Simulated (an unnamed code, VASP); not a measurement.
# CdSe: VASP beside the unnamed code

INCAR

```
PREC = Accurate
ENCUT = 520
EDIFF = 1E-6
ISMEAR = 0
SIGMA = 0.01
LREAL = F
LASPH = T
NELM = 150
ALGO = Normal
ISIF = 2
LWAVE = F
LCHARG = F
MAGMOM = 0 0 0 0 0 0
LORBIT = 11
LSORBIT = T
GGA_COMPAT = F
LORBMOM = T
GGA = PS
IVDW = 13
NBANDS = 30
```

The input KPOINTS:

```
Automatic mesh
0
Gamma
  6 6 6
```

File POSCAR:

```
CdSe
1.0
    0.0000000000      3.0702711986      3.0702711986
    3.0702711986      0.0000000000      3.0702711986
    3.0702711986      3.0702711986      0.0000000000
Cd Se
1 1
Direct
    0.0000000000      0.0000000000      0.0000000000
    0.2500000000      0.2500000000      0.2500000000
```

The input input.yaml:

```yaml
crystal:
  lattice:
    - [0.0, 3.0702711986, 3.0702711986]
    - [3.0702711986, 0.0, 3.0702711986]
    - [3.0702711986, 3.0702711986, 0.0]
  atoms:
    - { symbol: Cd, position: [0.0, 0.0, 0.0] }
    - { symbol: Se, position: [0.25, 0.25, 0.25] }
kpoints:
  mp_grid: { grid: [6, 6, 6] }
  band_path:
    path:
      - [0.0, 0.0, 0.0]
      - [0.5, 0.0, 0.5]
      - [0.5, 0.25, 0.75]
      - [0.375, 0.375, 0.75]
      - [0.0, 0.0, 0.0]
      - [0.5, 0.5, 0.5]
      - [0.625, 0.25, 0.625]
      - [0.5, 0.25, 0.75]
    npoints: 10
scf:
  occupations: { method: fixed }
hamiltonian:
  xc: pbesol
  dispersion: d4
  pseudopotentials: { kind: all_electron, lapw: { basis_error: 0.001 } }
magnetization:
  noncollinear: true
  spin_orbit: true
output:
  forces: true
  stress: true
  eigenvalues: true
```

Measurements of this composition are mostly on another form, of space group No. 186.

Alike in both runs: functional PBEsol; dispersion D4; k mesh 6 × 6 × 6; non-collinear spin, spin-orbit coupling.

|  | VASP | unnamed code |
| --- | --- | --- |
| version | VASP 6.6.1 | unnamed code |
| potentials or method | VASP PAW PBE potentials, release 64 (Cd, Se) | all-electron LAPW, relativistic spinors |
| plane-wave cutoff (eV) | 520 | see its input |
| occupations | gaussian, width 0.01 eV | fixed |
| task | single point | band structure |

```tsv
	VASP	unnamed code	unnamed code less VASP
gap on the k mesh at the Fermi level (eV)	0.31	0.30	-0.001
least direct gap on the mesh (eV)	0.31	0.30	-0.001
pressure (GPa)	-2.1	-2.4	-0.31
net moment per atom (μB)	0.00	0.00	0.000
dispersion energy (meV/atom)	-186.8	-186.9	-0.17
```

The unnamed code ran all-electron here, so the differences hold the error of VASP's frozen core and of both bases.

Caveats: the PAW data sets were made with another functional, which shifts forces and pressure a little (VASP).

How long it took:

- unnamed code: 100 s of wall time on 1 thread of an Intel Xeon Platinum 8259CL (Skylake/Cascade Lake), started by `dft run input.yaml --threads 1 --pin off --max-ram 2560MiB --backend cpu --events-out ev --progress --plain --runs-dir out`.

Each time is that of a single run on a host shared with other jobs, which can slow it. A run may also have computed things that aren't shown. The unnamed code was a development build. These times show the scale of the cost.
